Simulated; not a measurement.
## Screening insulators for a gate stack

Plane-wave DFT, PBE, scalar-relativistic PAW potentials, cutoff 420 eV, no spin-orbit coupling; no spin polarisation. Relaxed crystals; ε∞, Born charges and zone-centre modes by linear response, the static permittivity ε0 as ε∞ plus the sum over polar modes (harmonic, 0 K, means of the diagonal; stability checked at Γ only), gaps on the k mesh. A strong mode gives over 5 % of ε0 − ε∞.

| crystal | k mesh | gap (eV) | ε∞ | largest Born charge (e) | lowest strong polar mode (cm⁻¹) | ε0 |
| --- | --- | --- | --- | --- | --- | --- |
| Si₂N₂O (Cmc2_1) | 6×6×6 | 4.91 | 3.38 | 3.34 | 353 | 6.3 |
| CaF₂ (Fm-3m) | 8×8×8 | 7.14 | 2.26 | 2.36 | 228 | 8.7 |
| YOF (R-3m) | 6×6×6 | 4.98 | 3.41 | 3.68 | 212 | 14.1 |
| BN (F-43m) | 12×12×12 | 4.46 | 4.61 | 1.91 | 1026 | 7.0 |
| MgO (Fm-3m) | 10×10×10 | 4.46 | 3.24 | 2.00 | 365 | 11.2 |
| ZrO₂ (Fm-3m) | 8×8×8 | 3.32 | 5.81 | 5.75 | 220 | 48.3 |

The lattice part ε0 − ε∞ is a sum over polar modes of terms that go as (mode charge)²/(Mω² V), with M the moving mass and V the cell volume. Mω² is the mode's spring constant, so weak springs, large Born charges and dense packing raise it. It is largest in ZrO₂ (Fm-3m) (42.5), although YOF (R-3m) has the lowest strong polar mode: frequency alone doesn't decide, since heavy atoms lower it without weakening the springs, and small charges or a roomy cell weaken the response.

Q: How thick may each film be at an equivalent oxide thickness of 1 nm, and which holds back direct tunnelling best?

A: A film of permittivity κ = ε0 and thickness t has the capacitance of SiO₂ (κ = 3.9) of thickness t × 3.9/κ, so t = κ/3.9 nm: Si₂N₂O (Cmc2_1) 1.6 nm, CaF₂ (Fm-3m) 2.2 nm, YOF (R-3m) 3.6 nm, BN (F-43m) 1.8 nm, MgO (Fm-3m) 2.9 nm, ZrO₂ (Fm-3m) 12.4 nm. The tunnelling current falls as exp(−2t√(2m*Φ)/ħ), so at fixed capacitance the exponent goes as κ√(m*Φ). Band offsets and tunnelling masses weren't computed; with a barrier in proportion to the gap and equal masses the measure is κ√E_g: ZrO₂ (Fm-3m) 88, YOF (R-3m) 31, MgO (Fm-3m) 24, CaF₂ (Fm-3m) 23, BN (F-43m) 15, Si₂N₂O (Cmc2_1) 14. By it ZrO₂ (Fm-3m) leads, with the highest κ too. A real choice also needs offsets of over 1 eV to both bands of the channel, stability against it, and few traps; Kohn–Sham gaps are too small and ε∞ somewhat too large, and films are often amorphous or of another phase. Values over 25 (ZrO₂ (Fm-3m)) rest on soft modes, whose harmonic frequency hangs on volume and functional, and can be off by tens of per cent or more; films over some 5 nm leak through traps and over the barrier rather than by direct tunnelling, and let the drain field fringe into a short channel. Cubic ZrO₂ and HfO₂ are high-temperature phases, unstable at the zone boundary at 0 K; the monoclinic phase has about half the permittivity.

Cost: about 22 core-minutes for the runs cited, on AMD EPYC (Zen 3), AMD EPYC 7R43 (Zen 3), AMD EPYC 9R45 (Zen 5) and other processors (shared hosts).